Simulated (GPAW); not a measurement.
The system is Si.

```
Si
1.0
     0.00000    2.72185    2.72185
     2.72185    0.00000    2.72185
     2.72185    2.72185    0.00000
Si
2
Cartesian
  2.7219 2.7219 2.7219
  4.0828 4.0828 4.0828
```

Base run:

```yaml
Program: GPAW 26.7.0
Functional: revTPSS
Potentials_or_basis: GPAW PAW data sets (gpaw-data 1.2.1)
Cutoff: 600 eV
Basis: pw
k_mesh: 8 × 8 × 8
Occupations: fermi-dirac, width 0.05 eV
Spin: no spin polarisation
```

Its results: band gap on the k mesh 0.62 eV, indirect (least direct gap 2.69 eV).

Q: The run is repeated on the same cell with these changes: functional from revTPSS to HSE03; cutoff from 600 eV to 450 eV; k mesh from 8 × 8 × 8 to 4 × 4 × 4. What comes out?

A: Band gap on the k mesh 1.42 eV, indirect (least direct gap 3.39 eV).

Several settings changed at once, so the effect can't be laid on one alone.

Caveats: some runs use coarse meshes; exact exchange converges slowly with the k mesh, and this mesh is small (some runs).

A k mesh can miss the band edges.

Wall time of the runs with 2 atoms in the input: revTPSS band structure, 1.9 min; HSE03 single point, 4.9 min. They ran on one thread of Arm Neoverse V1. Each time covers all that its run computed. The hosts were shared with other jobs, which can slow a run.
